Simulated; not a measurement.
Crystal: TaSe2.

```xyz
3
Lattice="3.5098 0.0000 0.0000 -1.7549 3.0396 0.0000 0.0000 0.0000 6.5996" Properties=species:S:1:pos:R:3 pbc="T T T"
Ta    0.0000    0.0000    0.0000
Se    0.0000    2.0264    1.6275
Se    1.7549    1.0132    4.9721
```

The cell is a database's computed one.

Base run:

| Property | Result |
| --- | --- |
| Program | unnamed code |
| Functional | BLYP |
| Potentials or basis | built-in PAW |
| Cutoff | 420 eV (not typed: the program's choice for these potentials) |
| k mesh | 9 × 9 × 4 |
| Occupations | fermi-dirac, width 0.05 eV |
| Spin | no spin polarisation |

Its results: band gap on the k mesh none (metal or under the smearing width); pressure 6.1 GPa; largest force 0.551 eV/Å.

Q: The run is repeated on the same cell with these changes: functional from BLYP to revPBE. What comes out?

A: Band gap on the k mesh none (metal or under the smearing width); pressure 2.9 GPa; largest force 0.367 eV/Å.

Caveats: spin-orbit coupling is left out, which moves the levels of the heavy elements; this functional lacks dispersion, which binds the layers, so the pressure and a relaxed spacing across them are unreliable; the PAW data sets come from PBE, with cores solved anew for the run's functional, which leaves a small shift of forces and pressure.

Wall time of the runs with 3 atoms in the input: BLYP band structure, 3.9 s; revPBE band structure, 5.1 s. They ran on 2 threads of Intel Xeon Platinum 8375C (Ice Lake). This isn't a like-for-like benchmark. The hosts were shared, so the times are rough. The program was a development build.
